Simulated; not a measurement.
## TaRu: convergence with k mesh

Input of the first run (k mesh 3 × 3 × 3); the others differ in this setting and in those tied to it:

input.yaml

```yaml
crystal:
  lattice:
    - [3.187, 0.0, 0.0]
    - [0.0, 3.187, 0.0]
    - [0.0, 0.0, 3.187]
  atoms:
    - { symbol: Ta, position: [0.5, 0.5, 0.5] }
    - { symbol: Ru, position: [0.0, 0.0, 0.0] }
hamiltonian:
  xc: pbe
  pseudopotentials: { kind: nc }
kpoints:
  mp_grid: { grid: [3, 3, 3] }
scf:
  occupations: { method: fermi_dirac, width: 0.1 }
output:
  forces: true
  stress: true
  eigenvalues: true
```

Potentials or basis: NC.

Command:

```sh
$ dft run input.yaml --threads 2 --pin off --max-ram 5632MiB --backend cpu --events-out ev --progress --plain --runs-dir out
```

Hardware: 2 threads of Intel(R) Xeon(R) Processor @ 2.50GHz (Skylake/Cascade Lake), with other jobs on the host.

```tsv
k mesh	energy less the tightest run, at zero smearing (meV/atom)	pressure (GPa)	SCF cycles	CPU time (s)	peak memory (GiB)
3 × 3 × 3	-168.32	-5.06	10	2.2	0.28
4 × 4 × 4	50.20	-2.12	11	3.6	0.3
5 × 5 × 5	-15.46	-3.11	9	3.1	0.3
6 × 6 × 6	-3.77	-2.62	9	6.7	0.33
8 × 8 × 8	-0.65	-2.40	10	11	0.36
9 × 9 × 9	0.83	-2.62	10	10	0.36
11 × 11 × 11	-2.07	-2.68	10	17	0.4
14 × 14 × 14	0.00	-2.64	10	36	0.5
```

Against the tightest run, the pressure stays within 0.1 GPa from 9 × 9 × 9 on. Not settled before the last step: the energy (to 1 meV/atom). Meshes of other sizes hit other points, so gaps and Fermi surfaces needn't settle smoothly. The tightest run that finished is the yardstick and may itself not be fully converged.

The run has no spin-orbit coupling, so splittings on Ta are missing.
